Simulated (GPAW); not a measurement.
Runs of GPAW 26.7.0 on BAs. Symmetry: F-43m, No. 216, cubic system. Conventional cell: a = 4.777 Å, b = 4.777 Å, c = 4.777 Å, α = 90.00°, β = 90.00°, γ = 90.00°. As (site symmetry -43m) is surrounded by 4 B at 2.07 Å. B (site symmetry -43m) has 4 As at 2.07 Å as nearest neighbours. 

| task | level | cell | smearing | optimizer | fmax | max steps | convergence | band path | gap on the mesh (eV) | pressure (GPa) |
| --- | --- | --- | --- | --- | --- | --- | --- | --- | --- | --- |
| single point | PBE | as given | gaussian 0.019 eV | - | - | - | - | - | 1.18 | 3.3 |
| single point | PBE | as given | gaussian 0.013 eV | - | - | - | - | - | 1.18 | 3.3 |
| relaxation of cell and atoms | PBE+D3(BJ) | relaxed | fermi-dirac 0.05 eV | BFGS | 0.01 eV/Å | 100 | density=1e-05 forces=0.0001 | - | 1.18 | 0.0 |
| single point | PBE | as given | gaussian 0.022 eV | - | - | - | - | - | 1.18 | 3.3 |
| band structure | r2SCAN | as given | fermi-dirac 0.05 eV | - | - | - | - | GXWKGLUWLK,UX | (a) | 0.8 |

Alike in all rows: potentials or basis GPAW PAW data sets (gpaw-data 1.2.1), pw; no spin polarisation; k mesh 10 × 10 × 10; cutoff (eV) 800.

Task: Estimate the missing entries.

Result: (a) 1.37.

Caveats: the real-space grid changes only in steps as the cell moves (some runs); the PAW data sets were made with another functional, which shifts forces and pressure a little (some runs).

A k mesh can miss the band edges, and the runs leave out spin-orbit coupling on As.

Wall-clock times with 2 atoms in the input: PBE single point (3 runs), 12 to 13 s each; PBE+D3(BJ) cell relaxation, 31 s; r2SCAN band structure, 71 s. They ran on one thread of Arm Neoverse V2. Each time covers all that its run computed. The hosts were shared, so the times are rough.
